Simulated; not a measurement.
Computed properties of CaHg$_{2}$

```
Ca Hg
1.0
     5.40581    0.00000    0.00000
    -2.70290    4.68157    0.00000
     0.00000    0.00000    3.58987
Ca Hg
1 2
Cartesian
  0.0000 0.0000 0.0000
  2.7029 1.5605 3.3990
  0.0000 3.1210 0.1909
```

Atoms are numbered in the order listed.

The cell is the one relaxed in the Materials Project (mp-1009651), not relaxed further here; entries there can be hypothetical.

No spin–orbit coupling, which matters for the heavy atoms here.

All numbers are computed: DFT, r2SCAN, all-electron LAPW, scalar-relativistic; DFT, r2SCAN, PAW with the program's default frozen-core files, scalar-relativistic.

For LAPW: a Γ-centred 9×9×11 k mesh, Fermi–Dirac smearing of 0.05 eV, basis error target 1 meV/atom, no spin polarisation. PAW takes a cutoff of 500 eV at this cell (files made with PBE, cores remade for this functional). The runs share mesh, smearing and spin set-up. Values come from LAPW unless marked.

| Property | Result |
| --- | --- |
| Largest force | 0.018 eV/Å on Hg2 |
| Pressure at this cell | -1.15 GPa |
| Density of states at the Fermi level (0.2 eV bin) | 1.24 states/eV per cell |
| Band gap | none: bands cross the Fermi level, a metal |
| Volume per atom | 30.28 Å³ |

Q: Predict this quantity. Löwdin charges (with 1.53 e of the cell spilling out of the atomic basis, so their sizes and signs hang on that basis).

A: Ca1 0.98, Hg2 0.27 e.

Q: Stress xx, yy, zz (compression positive): what does the calculation give?

A: -1.48, -1.48, -0.48 GPa.

Q: Give the computed value. Bader charges (from the PAW run).

A: Ca1 +1.27, Hg2 -0.64 e.

Of two timed runs behind this (inputs of 3 atoms), the shorter took 33 s of wall time and the longer 61 s, on one thread (processor not recorded). Launch command: `dft run input.yaml --threads 1 --pin off --max-ram 3072MiB --backend cpu --events-out ev --progress --plain --runs-dir out`. The program was a development build.
